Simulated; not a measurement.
A plane-wave DFT run (scalar-relativistic PAW potentials unless the input names others): input and command.

```yaml
crystal:
  lattice:
    - [3.9702878617, 0.0, 0.0]
    - [0.0, 3.9702878617, 0.0]
    - [0.0, 0.0, 3.9702878617]
  atoms:
    - { symbol: Ba, position: [0.0, 0.0, 0.0] }
    - { symbol: Cd, position: [0.5, 0.5, 0.5] }
basis:
  ecutwfc: 420
kpoints:
  mp_grid: { grid: [10, 10, 10] }
hamiltonian:
  xc: pbe
scf:
  occupations: { method: gaussian, width: 0.1 }
  max_iter: 1
output:
  forces: true
  eigenvalues: true
  stress: true
```

```bash
dft run input.yaml --threads 1 --pin off --max-ram 1331MiB --backend cpu --events-out ev --progress --plain --runs-dir out
```

Abridged log:
```
Basis set: ecut = 420 eV, 1237 PW (Γ), exchange–correlation on 54×54×54 points (8 copies of the dense FFT grid, shifted against one another)
Bands: 19, of which v1, the nominal top of the filled ones, is band 15 counted from 1 (14 counted from 0)
Symmetry: 48 space group operations
k-points: 56 of 1000
SCF iter   1: F=—  HF=-14204.412833 eV  |F-HF|=—  |Δ(HF+E_count)|=         —  Δρ=1.01e-3  dr2=1.24e-3  ethr=1.77e-3  ⟨swp⟩=6.2  Hψ=13581  notcnv=0
```

Problem. What should be changed?

Solution. The fault is too few SCF iterations (scf.max_iter: not typed → 1, the first being the value of the sound run). Setting it back cures it. The log, from which this was withheld above, says: «Error: did not converge after 1 iterations: dr2 = 1.24e-3 (threshold 1.00e-7), under the density mixer `msr1`, which `scf.mixing.algorithm: auto` chose by the deck's other keys (type `scf.mixing.algorithm: msr1` to keep it); raise `scf.max_iter`, which need not help a stalled SCF, or adjust the mixing (`scf.mixing`) or, under a smearing, its width (`scf.occupations.width` …» The run stopped without converging. A reference run from the same start on usual settings converged with pressure 6.69 GPa, largest force 0.000 eV/Å, no gap on the mesh.

Timing: of two timed runs behind this (inputs of 2 atoms; 1 unconverged or failed), the shorter lasted 3.9 s of wall time and the longer 9.5 s, on one thread (processor not recorded). The program was a development build.
